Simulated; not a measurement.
Input and command of a calculation (plane waves; scalar-relativistic PAW potentials unless the input names others):

```yaml
crystal:
  lattice:
    - [3.8248883485, 0.0, 0.0]
    - [-1.9124441742, 3.3124504764, 0.0]
    - [0.0, 0.0, 26.671131736]
  atoms:
    - { symbol: Si, position: [0.6666666667, 0.3333333333, 0.3186966374] }
    - { symbol: Si, position: [0.3333333333, 0.6666666667, 0.3485727917] }
    - { symbol: Si, position: [0.3333333333, 0.6666666667, 0.4372574272] }
    - { symbol: Si, position: [0.6678659188, 0.3334934931, 0.4658246608] }
    - { symbol: Si, position: [0.6977404161, 0.3304490304, 0.5555532594] }
    - { symbol: Si, position: [0.3649099459, 0.6638413778, 0.5809016471] }
    - { symbol: F, position: [0.0669620983, 1.0120002585, 0.6765231048] }
    - { symbol: H, position: [-0.2139094772, 0.8687015105, 0.6705149318] }
kpoints:
  mp_grid: { grid: [9, 9, 1] }
hamiltonian:
  xc: lda
scf:
  occupations: { method: gaussian, width: 0.05 }
output:
  forces: true
  eigenvalues: true
efield:
  axis: 3
  dipole_correction: true
  ramp_width: 0.04
accuracy: medium
```

```bash
dft run input.yaml --threads 2 --pin off --max-ram 5120MiB --backend cpu --events-out ev --progress --plain --runs-dir out
```

Abridged log:
```
Basis set: ecut = 420 eV, 6593 PW (Γ)
Bands: 24, of which v1, the nominal top of the filled ones, is band 16 counted from 1 (15 counted from 0)
Symmetry: 1 space group operations
k-points: 41 of 81 (time reversal used)
SCF iter   1: F=—  HF=-4458.608521 eV  |F-HF|=—  |Δ(HF+E_count)|=         —  Δρ=5.12e-3  dr2=8.59e-1  ethr=1.77e-3  p=-0.022 e·Å  D=-1.18e-2 V/Å  ΔV_dip=0.31 eV  dr2_dipole=3.88e-1  V_vac-E_F(+/−)=5.50/5.18 eV  ⟨swp⟩=9.0  Hψ=6743  notcnv=0  defer=33
efield: sawtooth ramp at fractional position 0.9776 (placed from the atoms, in the widest stretch of the axis that holds none; the zero of the levels goes with the place), width 0.0400; the density the first Hamiltonian is built on has a dipole p = -0.022 e·Å; the dipole correction subtracts the counter field D = -1.18e-2 V/Å, which shifts the + side's vacuum level by +0.31 eV against the − side's; the planar-averaged density in the ramp window peaks in size at 1.4e-5 e/Å³
SCF iter   2: F=—  HF=-4458.615586 eV  |F-HF|=—  |Δ(HF+E_count)|=   7.07e-3  Δρ=5.14e-3  dr2=2.04e0  ethr=1.77e-3  p=-0.079 e·Å  D=-4.25e-2 V/Å  ΔV_dip=1.13 eV  dr2_dipole=1.02e0  V_vac-E_F(+/−)=5.92/4.79 eV  ⟨swp⟩=1.7  Hψ=1351  notcnv=0  defer=77  recentre
SCF iter   3: F=—  HF=-4458.575211 eV  |F-HF|=—  |Δ(HF+E_count)|=   4.04e-2  Δρ=1.88e-3  dr2=1.82e-1  ethr=1.77e-3  p=-0.036 e·Å  D=-1.94e-2 V/Å  ΔV_dip=0.52 eV  dr2_dipole=8.79e-2  V_vac-E_F(+/−)=5.55/5.04 eV  ⟨swp⟩=1.4  Hψ=914  notcnv=0  defer=77
SCF iter   4: F=—  HF=-4458.570655 eV  |F-HF|=—  |Δ(HF+E_count)|=   4.56e-3  Δρ=3.98e-4  dr2=7.30e-4  ethr=5.68e-4  p=-0.048 e·Å  D=-2.59e-2 V/Å  ΔV_dip=0.69 eV  dr2_dipole=7.52e-5  V_vac-E_F(+/−)=5.63/4.94 eV  ⟨swp⟩=1.0  Hψ=904  notcnv=0  defer=91
SCF iter   5: F=—  HF=-4458.570482 eV  |F-HF|=—  |Δ(HF+E_count)|=   1.73e-4  Δρ=1.48e-4  dr2=1.63e-4  ethr=2.28e-6  p=-0.048 e·Å  D=-2.59e-2 V/Å  ΔV_dip=0.69 eV  dr2_dipole=5.86e-5  V_vac-E_F(+/−)=5.62/4.93 eV  ⟨swp⟩=2.7  Hψ=1598  notcnv=0  defer=91
SCF iter   6: F=—  HF=-4458.570474 eV  |F-HF|=—  |Δ(HF+E_count)|=   7.85e-6  Δρ=3.38e-5  dr2=9.11e-6  ethr=5.11e-7  p=-0.048 e·Å  D=-2.60e-2 V/Å  ΔV_dip=0.69 eV  dr2_dipole=2.03e-6  V_vac-E_F(+/−)=5.62/4.93 eV  ⟨swp⟩=2.0  Hψ=1230  notcnv=0  defer=91
SCF iter   7: F=—  HF=-4458.570496 eV  |F-HF|=—  |Δ(HF+E_count)|=   2.21e-5  Δρ=1.01e-5  dr2=7.64e-7  ethr=2.85e-8  p=-0.049 e·Å  D=-2.60e-2 V/Å  ΔV_dip=0.69 eV  dr2_dipole=1.23e-7  V_vac-E_F(+/−)=5.62/4.93 eV  ⟨swp⟩=2.6  Hψ=1504  notcnv=0  defer=91
SCF iter   8: F=—  HF=-4458.570497 eV  |F-HF|=—  |Δ(HF+E_count)|=   4.35e-7  Δρ=2.44e-6  dr2=1.41e-7  ethr=3.13e-10  p=-0.049 e·Å  D=-2.60e-2 V/Å  ΔV_dip=0.69 eV  dr2_dipole=5.76e-8  V_vac-E_F(+/−)=5.62/4.93 eV  ⟨swp⟩=14.3  Hψ=5902  notcnv=0
SCF iter   9: F=-4458.570497 eV  HF=-4458.570497 eV  |F-HF|=9.71e-10  |Δ(HF+E_count)|=   3.69e-8  Δρ=5.14e-7  dr2=1.48e-9  ethr=3.13e-10  p=-0.049 e·Å  D=-2.60e-2 V/Å  ΔV_dip=0.69 eV  dr2_dipole=1.33e-10  V_vac-E_F(+/−)=5.62/4.93 eV  ⟨swp⟩=4.1  Hψ=3000  notcnv=0
SCF 1 converged in 9 iterations: F = -4458.570497 eV  dr2 = 1.48e-9
SCF converged after 9 iterations
Free energy (F): -4458.570497 eV
Harris-Foulkes:  -4458.570497 eV  (|F-HF|=9.71e-10)
Internal energy: -4458.567746 eV  (E = F + TS)
E sigma→0 (E₀):  -4458.569121 eV
Entropy (-TS):   -0.002751 eV (-0.344 meV/atom)
Fermi energy:    -0.920723 eV
Dipole field:    D = -0.026015 V/Å  (p = -0.048582 e·Å, saw-weighted, corrected)
Work function:   Φ+ = 5.6243 eV   Φ− = 4.9305 eV
Levels:          The Fermi level and band energies are counted from a zero that moves with the ramp; work functions are not
--- Forces (eV/Å), atoms counted from 1 ---
  atom   1  Si     0.00764928     0.00434202     0.64372077
  atom   2  Si     0.00679303    -0.00179739    -0.62594559
  atom   3  Si    -0.00294132     0.00078518     0.11101812
  atom   4  Si     0.00074505    -0.00255846     0.01709291
  atom   5  Si     0.00527508     0.00191751    -0.01315613
  atom   6  Si    -0.01105746     0.00137248    -0.02277623
  atom   7  F      0.10460475     0.06047018    -0.08267271
  atom   8  H     -0.11102997    -0.06452918    -0.02854692
```

Apart from outputs, empty bands and the relaxation, which only the reference makes, the input differs from a reference run on usual settings in accuracy: not typed → "medium"; hamiltonian.xc: "pbesol" → "lda"; basis.ecutwfc: 420 → not typed. The reference, at the same geometry, ended its own course with largest force 0.629 eV/Å (on an atom or along a direction that it held fixed), no gap on the mesh. This run converged in 9 SCF iterations with a total energy on another zero, largest force 0.644 eV/Å, no gap on the mesh.

It took 32 s on 2 threads of Intel(R) Xeon(R) Processor @ 2.50GHz (Skylake/Cascade Lake) (shared host), peak memory 0.62 GiB.